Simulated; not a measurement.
# HfO2 (P2_1/c): notebook, part 2 of 2

### Step 3. Band structure, PBEsol+U

Contents of input.yaml:

```yaml
crystal:
  lattice:
    - [5.118, 0.0, 0.0]
    - [0.0, 5.1857, 0.0]
    - [-0.8586630598, 0.0, 5.2138671406]
  atoms:
    - { symbol: Hf, position: [0.2755, 0.4603, 0.708] }
    - { symbol: Hf, position: [0.7245, 0.9603, 0.792] }
    - { symbol: Hf, position: [0.7245, 0.5397, 0.292] }
    - { symbol: Hf, position: [0.2755, 0.0397, 0.208] }
    - { symbol: O, position: [0.0742, 0.1684, 0.8467] }
    - { symbol: O, position: [0.9258, 0.6684, 0.6533] }
    - { symbol: O, position: [0.9258, 0.8316, 0.1533] }
    - { symbol: O, position: [0.0742, 0.3316, 0.3467] }
    - { symbol: O, position: [0.4487, 0.7419, 0.9801] }
    - { symbol: O, position: [0.5513, 0.2419, 0.5199] }
    - { symbol: O, position: [0.5513, 0.2581, 0.0199] }
    - { symbol: O, position: [0.4487, 0.7581, 0.4801] }
hamiltonian:
  xc: pbesol
  pseudopotentials: { kind: paw }
  hubbard: { sites: [{ species: Hf, l: d, u_eff: 3.5 }] }
kpoints:
  mp_grid: { grid: [5, 5, 5] }
  band_path:
    path:
      - [[0.0, 0.0, 0.0], [0.0, 0.0, 0.5], [-0.4327310173, 0.0, 0.5726006525], [-0.5, 0.0, 0.5], [-0.5, 0.5, 0.5], [-0.5672689827, 0.5, 0.4273993475], [-0.5, 0.5, 0.0], [-0.5, 0.0, 0.0], [-0.5672689827, 0.0, 0.4273993475]]
      - [[-0.4327310173, 0.5, 0.5726006525], [0.0, 0.5, 0.5], [0.0, 0.5, 0.0]]
      - [[0.0, 0.0, 0.5], [0.0, 0.5, 0.5]]
    npoints: 10
scf:
  occupations: { method: fermi_dirac, width: 0.05 }
  n_extra_bands: 30
output:
  forces: true
  stress: true
  eigenvalues: true
  fatbands: false
```

Potentials or basis: built-in PAW.

The run is started by

```
> dft run input.yaml --threads 2 --pin off --max-ram 5120MiB --backend cpu --events-out ev --progress --plain --runs-dir out
```

Output:

```text
Warning: RAYON_NUM_THREADS=2 ignored (pool sized by the plan → 2); use --threads N
Hf: projections on atomic orbitals take those of the free atom [Kr 4d10] 4f14 5s2 5p6 5d2 6s2, of charge +0.00 (hamiltonian.pseudopotentials.projection_atoms); the dataset's partial waves leave at most 4.9e-5 of an orbital's norm unspanned inside its sphere
O: projections on atomic orbitals take those of the free atom [He] 2s2 2p4, of charge +0.00 (hamiltonian.pseudopotentials.projection_atoms); the dataset's partial waves leave at most 1.9e-8 of an orbital's norm unspanned inside its sphere
scf.n_extra_bands = 30 over 76 filled bands (N_el = 152.0): the run solves 106 bands
Engine: dft, aarch64-unknown-linux-gnu
Pseudopotentials: kind: paw
Pseudopotential: Hf, paw, valence charge 26, recommended cutoff 420 eV (normal), Hf.paw
Pseudopotential: O, paw, valence charge 6, recommended cutoff 420 eV (normal), O.paw
Functional definition: PBEsol
  exchange = pbesol_x
  correlation = pbesol_c
Crystal: 12 atoms, lattice volume = 138.378 Å³
Basis set: ecut = 420 eV, 2699 PW (Γ), exchange–correlation on 72×72×72 points (8 copies of the dense FFT grid, shifted against one another)
Bands: 106, of which v1, the nominal top of the filled ones, is band 76 counted from 1 (75 counted from 0)
Symmetry: 4 space group operations
Space group: P21/c (ITA 14), of the structure as read, at distance tolerance 5.2e-5 Å
k-points: 39 of 125
Non-local potential: Hf, projectors of the file, l = 0: 3, l = 1: 2, l = 2: 2, l = 3: 3
Non-local potential: O, projectors of the file, l = 0: 2, l = 1: 2, l = 2: 1
PAW form: soft (Blöchl's): semilocal exchange-correlation on the pseudo side does not see the compensation charge
PAW frozen core: Hf, regenerated for the run's functional, and the local potential with it (the file was generated under x = pbe(κ = 0.804, μ = 0.2195149727645171), c = pbe(β = 0.06672455060314922))
PAW frozen core: O, regenerated for the run's functional, and the local potential with it (the file was generated under x = pbe(κ = 0.804, μ = 0.2195149727645171), c = pbe(β = 0.06672455060314922))
[... 32 lines left out ...]
  E_xc         = -1774.414713
  E_vxc        = -1812.946991  (∫ρ·V_xc dr)
  E_hubbard    = 11.335849  (on-site DFT+U / exact-exchange correction)
  E_vhub       = 8.165707  (the Hubbard potential's part of the band-sum identity)
  E_paw        = -28447.818385  (= ΣΔE_a)
  E_vpaw       = 5398.941120  (= ΣTr[D̂ρ^β])
  E_aug_tail   = 0.019926  (compensation charges beyond the density's cutoff)
  E_ewald      = -21845.361851
  E_core_change = 5.286670  (= ΣΔE_core)
  E_smearing   = -0.000000  (= −TS)
  E_closure    = 0.000000  (closes the sum)
  Σ components = -66889.440404   (vs F -66889.440404, Δ=0.00e0)
--- Forces (eV/Å), atoms counted from 1 ---
  atom   1  Hf     0.11556856     0.10784478    -0.03994186
  atom   2  Hf    -0.11556856     0.10784478     0.03994186
  atom   3  Hf    -0.11556856    -0.10784478     0.03994186
  atom   4  Hf     0.11556856    -0.10784478    -0.03994186
  atom   5  O     -0.34552006    -0.23192531    -0.03501156
  atom   6  O      0.34552006    -0.23192531     0.03501156
  atom   7  O      0.34552006     0.23192531     0.03501156
  atom   8  O     -0.34552006     0.23192531    -0.03501156
  atom   9  O     -0.07109670     0.07193400    -0.00612132
  atom  10  O      0.07109670     0.07193400     0.00612132
  atom  11  O      0.07109670    -0.07193400     0.00612132
  atom  12  O     -0.07109670    -0.07193400    -0.00612132
  max |Σ_I F_I| component: 5.55e-17 eV/Å
--- Stress (GPa, compression-positive) ---
        3.392678       0.000000       0.508628
        0.000000       2.778333       0.000000
        0.508628      -0.000000       3.527033
  P = ⅓ Tr σ = 3.2327 GPa (32.327 kbar)
--- Band table (eV; the first three rows and the last of 39) ---
  k-point 0: bands = ["-46.5888", "-46.5632", "-46.5599", "-46.5583", "-15.6516", "-15.6244", "-15.5973", "-15.4115", "-15.3529", "-15.3115", "-15.2949", "-15.2577", "-15.2237", "-15.2218", "-15.1678", "-15.1142", "-3.8157", "-2.2496", "-2.1415", "-2.0983", "-1.6728", "-1.6210", "-1.6179", "-1.5124", "3.5270", "3.5363", "3.5375", "3.5381", "3.5438", "3.5481", "3.5509", "3.5530", "3.5554", "3.5564", "3.5571", "3.5619", "3.5623", "3.5648", "3.5701", "3.5742", "3.5777", "3.5778", "3.5783", "3.5807", "3.5873", "3.5928", "3.5986", "3.6061", "3.6211", "3.6306", "3.6419", "3.6920", "8.8268", "9.0130", "9.4005", "9.7051", "9.7868", "10.1972", "10.9097", "11.1933", "11.2817", "11.5243", "11.5637", "11.7001", "12.2650", "12.3682", "12.4803", "12.5257", "12.7080", "13.1704", "13.2427", "13.2906", "13.7637", "13.8015", "14.1163", "14.2963", "19.1897", "20.0154", "20.0689", "20.3242", "20.3639", "20.5278", "20.5935", "21.1557", "21.3357", "21.4289", "21.8266", "21.8745", "22.2436", "22.5933", "22.9370", "23.3169", "23.4286", "23.8350", "24.6258", "24.7781", "25.4593", "26.3031", "26.3773", "26.4803", "27.4245", "27.7057", "28.3368", "28.3446", "28.4432", "28.8522"]
  k-point 1: bands = ["-46.5865", "-46.5649", "-46.5609", "-46.5595", "-15.6234", "-15.5861", "-15.5784", "-15.4373", "-15.3707", "-15.3032", "-15.2896", "-15.2769", "-15.2256", "-15.2140", "-15.1741", "-15.1506", "-3.6540", "-2.2439", "-2.2111", "-2.0920", "-1.7495", "-1.6507", "-1.6150", "-1.5197", "3.5260", "3.5317", "3.5390", "3.5402", "3.5415", "3.5477", "3.5526", "3.5536", "3.5555", "3.5571", "3.5590", "3.5598", "3.5621", "3.5662", "3.5693", "3.5737", "3.5742", "3.5782", "3.5793", "3.5872", "3.5880", "3.5889", "3.6042", "3.6046", "3.6197", "3.6293", "3.6390", "3.6810", "8.9474", "9.2019", "9.6940", "9.7542", "9.9499", "10.2582", "10.7280", "11.0502", "11.1490", "11.3808", "11.6858", "11.7805", "12.0680", "12.2553", "12.4841", "12.6615", "12.7693", "12.9445", "13.0396", "13.4400", "13.5101", "13.7109", "13.9912", "14.1561", "19.3143", "19.8396", "20.0241", "20.4854", "20.6136", "20.6743", "20.7562", "21.2020", "21.3725", "21.5611", "21.6844", "21.9229", "22.4830", "22.5858", "22.7274", "23.4149", "23.4473", "23.9140", "24.4020", "24.7865", "25.2921", "25.6674", "26.4228", "26.8052", "27.6121", "27.7055", "28.1571", "28.4369", "28.4570", "29.1749"]
  k-point 2: bands = ["-46.5788", "-46.5697", "-46.5628", "-46.5624", "-15.5506", "-15.5342", "-15.5052", "-15.4649", "-15.4463", "-15.3523", "-15.2674", "-15.2653", "-15.2385", "-15.2164", "-15.2015", "-15.1889", "-3.2197", "-2.6664", "-2.1250", "-2.0787", "-1.7447", "-1.7142", "-1.6324", "-1.5678", "3.5247", "3.5262", "3.5406", "3.5418", "3.5438", "3.5494", "3.5506", "3.5517", "3.5549", "3.5566", "3.5582", "3.5618", "3.5645", "3.5654", "3.5684", "3.5709", "3.5721", "3.5781", "3.5795", "3.5802", "3.5924", "3.5962", "3.6136", "3.6139", "3.6202", "3.6252", "3.6335", "3.6535", "9.3041", "9.6404", "9.8038", "10.0662", "10.3062", "10.4055", "10.6007", "10.6832", "10.8754", "11.4138", "11.5852", "11.7022", "11.8585", "12.1390", "12.1513", "12.6284", "12.6512", "12.8740", "13.0727", "13.3232", "13.5257", "13.6229", "13.7134", "13.9002", "19.4972", "19.6547", "20.0820", "20.2593", "20.8146", "20.9475", "21.3622", "21.4470", "21.5040", "21.5490", "21.6565", "22.0694", "22.4223", "22.4373", "23.1481", "23.4129", "23.4726", "23.8765", "24.0663", "24.5069", "25.0537", "25.0771", "26.7005", "27.1596", "27.7220", "27.7639", "27.9157", "28.2259", "28.9416", "29.5374"]
  k-point 38: bands = ["-46.5679", "-46.5639", "-46.5598", "-46.5590", "-15.6155", "-15.5888", "-15.5438", "-15.5070", "-15.3823", "-15.3249", "-15.2737", "-15.2461", "-15.2195", "-15.2094", "-15.1725", "-15.1543", "-2.9525", "-2.6336", "-2.2125", "-2.1901", "-1.8534", "-1.7435", "-1.5699", "-1.5495", "3.5306", "3.5365", "3.5381", "3.5403", "3.5456", "3.5492", "3.5506", "3.5538", "3.5564", "3.5594", "3.5603", "3.5620", "3.5641", "3.5659", "3.5701", "3.5707", "3.5762", "3.5767", "3.5787", "3.5812", "3.5900", "3.5920", "3.5965", "3.6010", "3.6132", "3.6158", "3.6397", "3.6588", "9.5052", "9.7621", "9.8963", "10.1262", "10.2348", "10.2625", "10.4635", "10.5667", "11.0852", "11.4201", "11.5996", "11.8007", "11.9548", "12.0656", "12.4616", "12.6426", "12.7620", "12.9918", "13.0569", "13.1287", "13.3099", "13.3952", "13.4874", "13.6939", "19.4841", "19.5861", "20.0494", "20.2573", "20.5981", "20.6924", "20.9881", "21.1000", "21.1878", "21.4961", "21.9089", "22.0859", "22.5390", "22.6871", "23.1395", "23.5514", "23.9297", "24.3151", "24.3380", "24.8860", "25.1333", "25.4073", "25.5322", "25.9892", "26.6387", "26.8637", "27.4135", "27.7848", "29.6807", "29.8841"]
Occupation matrices written to <dir>
```

Wall time 59 s (2 threads of Arm Neoverse V1, shared host); peak memory 1.6 GiB.

What came out:

- Free energy: -66889.4404 eV
- Pressure: 3.2 GPa
- Largest force: 0.418 eV/Å
- Band gap on the k mesh: 4.70 eV, indirect (least direct gap 4.77 eV)
- Band gap along the path: 4.65 eV, indirect (least direct gap 4.72 eV)

Forces in eV/Å, atoms in the order of the input:
```
Hf   0.116  0.108 -0.040
Hf  -0.116  0.108  0.040
Hf  -0.116 -0.108  0.040
Hf   0.116 -0.108 -0.040
O   -0.346 -0.232 -0.035
O    0.346 -0.232  0.035
O    0.346  0.232  0.035
O   -0.346  0.232 -0.035
O   -0.071  0.072 -0.006
O    0.071  0.072  0.006
O    0.071 -0.072  0.006
O   -0.071 -0.072 -0.006
```

Levels at the corners of the path, in eV from the valence-band top:
```
point  band 73  band 74  band 75  band 76  band 77  band 78  band 79  band 80
    Γ    -0.53    -0.49    -0.18     0.00     4.89     5.72     5.77     6.03
    Y    -0.86    -0.86    -0.49    -0.49     5.28     5.28     5.86     5.86
    H    -1.10    -0.73    -0.66    -0.36     4.89     5.13     5.95     6.04
    C    -0.98    -0.98    -0.51    -0.51     5.00     5.00     6.03     6.03
    E    -1.04    -1.04    -0.74    -0.74     5.15     5.15     5.78     5.78
   M1    -1.03    -1.03    -0.70    -0.70     5.17     5.17     5.81     5.81
    A    -0.91    -0.91    -0.58    -0.58     5.32     5.32     5.78     5.78
    X    -0.70    -0.53    -0.48    -0.09     4.65     5.66     5.76     5.80
   H1    -1.10    -0.73    -0.66    -0.36     4.89     5.13     5.95     6.04
    M    -1.03    -1.03    -0.70    -0.70     5.17     5.17     5.81     5.81
    D    -0.91    -0.91    -0.63    -0.63     5.53     5.53     5.69     5.69
    Z    -0.77    -0.77    -0.44    -0.44     5.51     5.51     6.12     6.12
    Y    -0.86    -0.86    -0.49    -0.49     5.28     5.28     5.86     5.86
    D    -0.91    -0.91    -0.63    -0.63     5.53     5.53     5.69     5.69
```

Eigenvalues of the final occupation matrices:
| site | spin | trace | eigenvalues |
| --- | --- | --- | --- |
| site 1 | 1 | 1.04 | 0.15 0.16 0.20 0.26 0.27 |
| site 2 | 1 | 1.04 | 0.15 0.16 0.20 0.26 0.27 |
| site 3 | 1 | 1.04 | 0.15 0.16 0.20 0.26 0.27 |
| site 4 | 1 | 1.04 | 0.15 0.16 0.20 0.26 0.27 |

Caveat: the pressure holds a Pulay correction of +0.8 GPa for the finite cutoff; spin-orbit coupling is left out, which moves the levels of the heavy elements; the PAW data sets come from PBE, with cores solved anew for the run's functional, which leaves a small shift of forces and pressure.

### Step 4. How close it comes

Step 2. Against the measured gap of HfO2, 5.54 eV (indirect; quoted in “Temperature dependence of self-trapped exciton luminescence in nanostructured hafnia powder”, 2021, arxiv:2112.02602), the calculated 4.56 eV is off by -0.98 eV. Spin-orbit coupling on Hf is left out. The value is that of LDA+U, without temperature or zero-point motion.

Step 3. Measured gap of HfO2: 5.54 eV (indirect; quoted in “Temperature dependence of self-trapped exciton luminescence in nanostructured hafnia powder”, 2021, arxiv:2112.02602). This calculation gives 4.65 eV (-0.89 eV). Spin-orbit coupling on Hf is left out. The value is that of PBEsol+U, without temperature or zero-point motion.
